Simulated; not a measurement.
## Cu with Zn: from mixing energies to a miscibility estimate

Level of theory: DFT PBE, scalar-relativistic, plane waves, PAW. Run with 420 eV cutoff, 14×14×14 k-mesh, Gaussian smearing of 0.10 eV, no spin polarisation.

Starting point, cell and atoms relaxed:

```
Cu
1.0
    -2.95106    0.00000    2.75911
     0.00000    2.95106   -2.75911
     0.00000   -2.95106   -2.75911
Cu
4
Direct
  0.50000 0.25000 0.75000
  0.00000 0.50000 0.50000
  0.50000 0.75000 0.25000
  0.00000 0.00000 0.00000
```

Zn takes some of the 4 Cu sites (atoms counted from 1 above); cell and atoms relax within the symmetry of each ordered start. Mixing energies are taken at zero smearing, per mixed site, over the two end members in this structure (I4/mmm (139); 12.01 and 15.53 Å³/atom), which needn't be the usual structure of either. At x = 0.250, 0.500, 0.750 symmetry holds every atom in place, so bonds can't adjust to the two sizes, and ΔH, Ω and T_c can come out far too high.

The lowest cell of each fraction:

```tsv
x(Zn)	sites with Zn	ΔH (meV/site)
0.250	3	-73.6
0.500	1 3	-117.5
0.750	1 3 4	-40.9
```

Q: Read these as a regular solution, ΔH = Ω x(1 − x). What Ω does each fraction give, and does one Ω describe them?

A:
```json
{"x(Zn)": "0.250", "x(1 − x)": "0.1875", "Ω (meV)": "-392", "ideal entropy (k_B/site)": "0.562"}
{"x(Zn)": "0.500", "x(1 − x)": "0.2500", "Ω (meV)": "-470", "ideal entropy (k_B/site)": "0.693"}
{"x(Zn)": "0.750", "x(1 − x)": "0.1875", "Ω (meV)": "-218", "ideal entropy (k_B/site)": "0.562"}
```

A least-squares fit gives Ω = -383 meV. The values spread by 252 meV, so the parabola is a rough summary: ordered cells differ in their arrangement as well as their fraction, and the curve can be lopsided.

Q: What does that say about mixing at finite temperature?

A: ΔH < 0 at all fractions computed: these ordered cells lie below the end members, which points to ordering rather than separation on cooling, though a random alloy needn't have ΔH < 0. The scale |Ω|/2k_B = 2220 K shows how far up ordering could reach in mean field, but these are already ordered cells, so a random alloy would lie higher. The estimate takes small ordered cells for a random alloy and leaves out vibrations, short-range order, melting and other structures, so it gives a scale, not a phase diagram.

Cost: 6 runs of about 17 core-minutes in all, on Intel Xeon 6975P-C (Granite Rapids) (shared hosts).